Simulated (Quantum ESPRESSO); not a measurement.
Set up this calculation in Quantum ESPRESSO 7.5, as an ASE script.

```
Task                : single point
Functional          : BP86
Dispersion          : D3
Potentials or basis : SSSP 1.3 efficiency PBE
Cutoff              : 816 eV
Density cutoff      : 5987 eV
k mesh              : 8 × 8 × 8
Occupations         : fixed
Spin                : no spin polarisation
Mixing beta         : 0.5
Most SCF iterations : 120
SCF threshold       : 4e-10 Ry
```

HgS:

```
Hg S
1.0
     0.00000    2.92585    2.92585
     2.92585    0.00000    2.92585
     2.92585    2.92585    0.00000
Hg S
1 1
Direct
  0.00000 0.00000 0.00000
  0.75000 0.75000 0.75000
```

Measurements of this composition are mostly on another form, of space group No. 152.

One way to write it, as run:

run.py

```python
import numpy as np
from ase.calculators.espresso import Espresso, EspressoProfile
from ase import Atoms

atoms = Atoms(['Hg', 'S'],
              cell=[[0.0, 2.92585, 2.92585], [2.92585, 0.0, 2.92585], [2.92585, 2.92585, 0.0]],
              scaled_positions=[[0.0, 0.0, 0.0], [0.75, 0.75, 0.75]],
              pbc=True)

input_data = {
    'control': {'calculation': 'scf', 'prefix': 'pwscf', 'outdir': './tmp', 'tprnfor': True, 'tstress': True, 'disk_io': 'nowf'},
    'system': {'ecutwfc': 60.0, 'ecutrho': 440.0, 'nbnd': 20, 'input_dft': 'bp', 'occupations': 'fixed', 'vdw_corr': 'grimme-d3', 'dftd3_version': 3},
    'electrons': {'conv_thr': 4e-10, 'electron_maxstep': 120, 'mixing_beta': 0.5},
}
pseudopotentials = {'Hg': 'Hg_ONCV_PBE-1.0.oncvpsp.upf', 'S': 's_pbe_v1.4.uspp.F.UPF'}
profile = EspressoProfile(command='pw.x', pseudo_dir='pseudo')
dft = Espresso(profile=profile, input_data=input_data, pseudopotentials=pseudopotentials, kpts=(8, 8, 8), koffset=(0, 0, 0))
atoms.calc = dft

print(f'energy {atoms.get_potential_energy():.8f} eV')
print('forces (eV/A)')
print(np.round(atoms.get_forces(), 6))
print('stress (eV/A^3, Voigt)')
print(np.round(atoms.get_stress(), 8))
```

Potentials or basis: SSSP 1.3 efficiency PBE.

Launch:

```sh
$ OMP_NUM_THREADS=1 python run.py
```

It gave:

```
Pressure               : -1.1 GPa
Band gap on the k mesh : none (metal or under the smearing width)
```

Caveat: the potentials were made for another functional, which shifts forces and pressure; pairwise dispersion overbinds metals, which lowers pressure and volume.

It took 42 s on 1 thread of Arm Neoverse V1, on a shared host, peak memory 0.28 GiB.
